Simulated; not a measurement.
What is wrong with this input? (InP$_{3}$)

The input below was meant for crystalline InP$_{3}$, with PBE, plane waves and PAW.

```yaml
crystal:
  lattice:
    - [3.7244993001, 2.1503406735, 3.295]
    - [-3.7244993001, 2.1503406735, 3.295]
    - [0.0, -4.300681347, 3.295]
  atoms:
    - { symbol: In, position: [0.2755, 0.2755, 0.2755] }
    - { symbol: In, position: [0.7245, 0.7245, 0.7245] }
    - { symbol: P, position: [0.7963, 0.2414, 0.7963] }
    - { symbol: P, position: [0.7963, 0.7963, 0.2414] }
    - { symbol: P, position: [0.2414, 0.7963, 0.7963] }
    - { symbol: P, position: [0.2037, 0.7586, 0.2037] }
    - { symbol: P, position: [0.7586, 0.2037, 0.2037] }
    - { symbol: P, position: [0.2037, 0.2037, 0.7586] }
basis:
  ecutwfc: 420
kpoints:
  mp_grid: { grid: [6, 6, 6] }
hamiltonian:
  xc: pbe
scf:
  occupations: { method: gaussian, width: 0.1 }
  max_iter: 2
output:
  forces: true
  stress: true
  eigenvalues: true
```

Command:

```bash
dft run input.yaml --threads 2 --pin off --max-ram 5120MiB --backend cpu --events-out ev --progress --plain --runs-dir out
```

From the log (HF is the Harris–Foulkes energy, dr2 the density residual in eV):

```text
Pseudopotential: In, paw, valence charge 13, recommended cutoff 420 eV (normal)
Pseudopotential: P, paw, valence charge 5, recommended cutoff 420 eV (normal)
Crystal: 8 atoms, lattice volume = 158.337 Å³
Basis set: ecut = 420 eV, 3089 PW (Γ), exchange–correlation on 80×80×80 points (8 copies of the dense FFT grid, shifted against one another)
Bands: 36, of which v1, the nominal top of the filled ones, is band 28 counted from 1 (27 counted from 0)
Symmetry: 12 space group operations
Space group: R-3m (ITA 166), of the structure as read, at distance tolerance 5.4e-5 Å
k-points: 32 of 216
Initial density: superposition of atomic densities, corrected by the library's trained network
SCF iter   1: HF=-15730.394547 eV  Δρ=2.25e-3  dr2=1.02e-2
SCF iter   2: HF=-15730.393382 eV  Δρ=1.27e-3  dr2=3.38e-3
Error: did not converge after 2 iterations: dr2 = 3.38e-3 (threshold 1.00e-7), under the density mixer `msr1`, which `scf.mixing.algorithm: auto` chose by the deck's other keys (type `scf.mixing.algorithm: msr1` to keep it); raise `scf.max_iter`, which need not help a stalled SCF …
```

Question: Which fault does the input hold?
A. A Hubbard U on a shell that the atom lacks
B. One k-point for a metal
C. A smearing that washes the moments out
D. An atom listed twice
E. Too few SCF iterations allowed

Answer: E. The limit came before the density residual met its threshold. The cure is a higher or no limit.

Mended input, as a difference:

```diff
 scf:
-  max_iter: 2
```

The mended run converges, with a pressure of 3.09 GPa, a largest force of 0.178 eV/Å, no gap.

The mended run took 26 s on 2 threads of AMD EPYC (Zen 3), with other jobs on the host, peak memory 0.52 GiB.